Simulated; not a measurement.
# ZrO2: the cost of one run

Computed with an electronic-structure code (DFT PBE, scalar-relativistic, plane waves, PAW, unless a step's input says otherwise).

The COD entry's cell or inner coordinates are ideal or old and differ from later refinements, so a difference from it is no clean test against experiment.

### Step 1. The system as given

The structure is cubic, space group Fm-3m (No. 225). The conventional cell has a = 5.070 Å, b = 5.070 Å, c = 5.070 Å, α = 90.00°, β = 90.00°, γ = 90.00°. Zr (site symmetry m-3m) is surrounded by 8 O at 2.20 Å. O (site symmetry -43m) has 4 Zr at 2.20 Å in its first shell of neighbours.

Structure file:

```cif
data_structure
_symmetry_space_group_name_H-M 'Fm-3m'
_symmetry_Int_Tables_number 225
_cell_length_a 5.0700
_cell_length_b 5.0700
_cell_length_c 5.0700
_cell_angle_alpha 90.000
_cell_angle_beta 90.000
_cell_angle_gamma 90.000
_cell_volume 130.32
loop_
_atom_site_label
_atom_site_type_symbol
_atom_site_symmetry_multiplicity
_atom_site_Wyckoff_symbol
_atom_site_fract_x
_atom_site_fract_y
_atom_site_fract_z
_atom_site_occupancy
Zr1 Zr 4 a 0.00000 0.00000 0.00000 1
O1 O 8 c 0.75000 0.75000 0.25000 1
```

The runs take a perfect supercell of 36 atoms; the defect goes to fractional position (0.667, 0.667, 0.167).

### Step 2. The perfect supercell

Input file input.yaml:

```yaml
crystal:
  lattice:
    - [-5.07, 5.07, 0.0]
    - [0.0, 5.07, 5.07]
    - [2.535, 7.605, -5.07]
  atoms:
    - { symbol: Zr, position: [0.0, 0.0, 0.0] }
    - { symbol: Zr, position: [0.666667, 0.333333, 0.333333] }
    - { symbol: Zr, position: [0.333333, 0.666667, 0.666667] }
    - { symbol: Zr, position: [0.5, 0.5, 0.0] }
    - { symbol: Zr, position: [0.166667, 0.833333, 0.333333] }
    - { symbol: Zr, position: [0.833333, 0.166667, 0.666667] }
    - { symbol: Zr, position: [0.0, 0.5, 0.0] }
    - { symbol: Zr, position: [0.666667, 0.833333, 0.333333] }
    - { symbol: Zr, position: [0.333333, 0.166667, 0.666667] }
    - { symbol: Zr, position: [0.5, 0.0, 0.0] }
    - { symbol: Zr, position: [0.166667, 0.333333, 0.333333] }
    - { symbol: Zr, position: [0.833333, 0.666667, 0.666667] }
    - { symbol: O, position: [0.791667, 0.333333, 0.083333] }
    - { symbol: O, position: [0.458333, 0.666667, 0.416667] }
    - { symbol: O, position: [0.125, 0.0, 0.75] }
    - { symbol: O, position: [0.291667, 0.833333, 0.083333] }
    - { symbol: O, position: [0.958333, 0.166667, 0.416667] }
    - { symbol: O, position: [0.625, 0.5, 0.75] }
    - { symbol: O, position: [0.791667, 0.833333, 0.083333] }
    - { symbol: O, position: [0.458333, 0.166667, 0.416667] }
    - { symbol: O, position: [0.125, 0.5, 0.75] }
    - { symbol: O, position: [0.291667, 0.333333, 0.083333] }
    - { symbol: O, position: [0.958333, 0.666667, 0.416667] }
    - { symbol: O, position: [0.625, 0.0, 0.75] }
    - { symbol: O, position: [0.375, 0.0, 0.25] }
    - { symbol: O, position: [0.041667, 0.333333, 0.583333] }
    - { symbol: O, position: [0.708333, 0.666667, 0.916667] }
    - { symbol: O, position: [0.875, 0.5, 0.25] }
    - { symbol: O, position: [0.541667, 0.833333, 0.583333] }
    - { symbol: O, position: [0.208333, 0.166667, 0.916667] }
    - { symbol: O, position: [0.375, 0.5, 0.25] }
    - { symbol: O, position: [0.041667, 0.833333, 0.583333] }
    - { symbol: O, position: [0.708333, 0.166667, 0.916667] }
    - { symbol: O, position: [0.875, 0.0, 0.25] }
    - { symbol: O, position: [0.541667, 0.333333, 0.583333] }
    - { symbol: O, position: [0.208333, 0.666667, 0.916667] }
basis:
  ecutwfc: 420
  fft_grid_basis: typed
kpoints:
  mp_grid: { grid: [2, 2, 2] }
hamiltonian:
  xc: pbe
  pseudopotentials: { kind: paw }
scf:
  occupations: { method: gaussian, width: 0.05 }
output:
  forces: true
  stress: false
  eigenvalues: true
  bader: false
  write_density: true
  volumetric_format: npy
```

Command:

```bash
dft run input.yaml --threads 4 --pin off --max-ram 10240MiB --backend cpu --events-out ev --progress --plain --runs-dir out
```

Q: Estimate wall time and peak memory on 4 threads of Arm Neoverse V2, shared host.

About 5.8 s, with a peak of 1.7 GiB.
